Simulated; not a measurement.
CsH:

```
Cs H
1.0
     3.81841    0.00000    0.00000
     0.00000    3.81841    0.00000
     0.00000    0.00000    3.81841
Cs H
1 1
Direct
  0.00000 0.00000 0.00000
  0.50000 0.50000 0.50000
```

The cell comes from a database or a generator and needn't be the stable form of this composition.

Base run:

| Property | Result |
| --- | --- |
| Program | unnamed code |
| Functional | LDA |
| Potentials or basis | built-in PAW |
| Cutoff | 420 eV (not typed: the program's choice for these potentials) |
| k mesh | 4 × 4 × 4 |
| Occupations | fermi-dirac, width 0.05 eV |
| Spin | no spin polarisation |

Its results: band gap on the k mesh 2.29 eV, indirect (least direct gap 2.48 eV); pressure -1.9 GPa.

**Question.** After a change of settings the same cell gave: band gap on the k mesh 4.30 eV, indirect (least direct gap 4.36 eV); pressure 0.1 GPa. Which change was it?
A. functional from LDA to PBEsol
B. functional from LDA to r2SCAN0; cutoff from 420 eV (not typed: the program's choice for these potentials) to 500 eV (not typed: the program's choice for these potentials)
C. functional from LDA to PBE0
D. functional from LDA to r2SCAN; cutoff from 420 eV (not typed: the program's choice for these potentials) to 500 eV (not typed: the program's choice for these potentials)

**Answer.** C.

PBE0 gives the wider gap, since exact exchange removes part of the self-interaction.

Caveats: spin-orbit coupling is left out, which moves the levels of the heavy elements; the PAW data sets come from PBE, with cores solved anew for the run's functional, which leaves a small shift of forces and pressure; the thresholds are loose for stress (some runs).

Time and hardware: 6 timed runs behind this (inputs of 2 atoms) took 1.2 to 78 s of wall time each (median 32 s), on 2 threads of Intel Xeon Platinum 8259CL (Skylake/Cascade Lake). For example: PBEsol band structure, 1.2 s; LDA band structure, 1.4 s; r2SCAN band structure, 2.4 s; PBE0 band structure, 65 s; r2SCAN0 band structure, 78 s. This isn't a like-for-like benchmark. The hosts were shared, so the times are rough. The program was a development build.
